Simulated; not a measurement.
## CrPdO2: single point with PBE

Crystal: CrPdO2.

```xyz
4
Lattice="1.4721 0.8499 6.0194 -1.4721 0.8499 6.0194 0.0000 -1.6998 6.0194" Properties=species:S:1:pos:R:3 pbc="T T T"
Pd    0.0000    0.0000    0.0000
Cr    0.0000    0.0000    9.0291
O     0.0000    0.0000    2.0103
O     0.0000    0.0000   16.0478
```

The cell is a database's computed one.

- Program: an electronic-structure code
- Task: single point
- Functional: PBE
- Potentials or basis: built-in PAW
- Cutoff: 420 eV (not typed: the program's choice for these potentials)
- k mesh: 10 × 10 × 10
- Occupations: gaussian, width 0.011 eV
- Spin: collinear spin, ferromagnetic start
- Starting moments: [0.0, 3.0, 0.0, 0.0] μB

| Quantity | Value |
| --- | --- |
| Pressure | 3.7 GPa |
| Largest force | 0.146 eV/Å |
| Band gap on the k mesh | none (metal or under the smearing width) |
| Net moment | 2.80 μB per cell |
| Absolute moment | 2.96 μB per cell |
| Site moments | Pd -0.03; Cr +2.31; O +0.01 μB |

Forces on the atoms (eV/Å):
```
Pd   0.000  0.000  0.000
Cr   0.000  0.000  0.000
O    0.000  0.000  0.146
O    0.000  0.000 -0.146
```

Stress tensor (GPa, compression positive):
```
3.46 0.00 0.00
0.00 3.46 0.00
0.00 0.00 4.05
```

Levels at points of the mesh, in eV from the Fermi level:
Spin up:
```
              k point  band 19  band 20  band 21  band 22  band 23  band 24  band 25  band 26  band 27  band 28
   (0.00, 0.00, 0.00)    -2.31    -1.63    -1.63    -1.14    -1.14    -0.74     2.79     3.03     3.03     5.98
  (0.00, 0.00, -0.50)    -1.36    -1.21    -0.59    -0.45    -0.37     0.72     2.44     2.74     3.47     7.53
 (0.00, -0.50, -0.50)    -1.61    -1.35    -0.59    -0.45    -0.41     0.67     2.71     2.98     3.39     8.42
(-0.50, -0.50, -0.50)    -2.29    -1.31    -1.31    -0.75    -0.75    -0.21     2.78     2.78     4.00     4.79
```
Spin down:
| k point | band 19 | band 20 | band 21 | band 22 | band 23 | band 24 |
| --- | --- | --- | --- | --- | --- | --- |
| (0.00, 0.00, 0.00) | -2.34 | -1.39 | -1.39 | 1.66 | 1.69 | 1.69 |
| (0.00, 0.00, -0.50) | -1.20 | -0.49 | 0.73 | 1.16 | 2.67 | 2.68 |
| (0.00, -0.50, -0.50) | -1.49 | -0.49 | 0.12 | 1.87 | 2.69 | 2.73 |
| (-0.50, -0.50, -0.50) | -2.34 | -0.76 | -0.76 | 1.67 | 1.67 | 2.59 |

Wall time 9.6 s on 2 threads of Arm Neoverse V2 (shared host), peak memory 0.49 GiB.

Caveat: the pressure holds a Pulay correction of +0.6 GPa for the finite cutoff; a cell with one magnetic atom can't hold antiferromagnetic order, which such compounds often take; semilocal functionals often make such compounds metallic where correlation or magnetic order opens a gap, which also shifts bond lengths. With open d or f shells a metallic result of PBE can be an artefact of self-interaction; +U or a hybrid may open a gap.
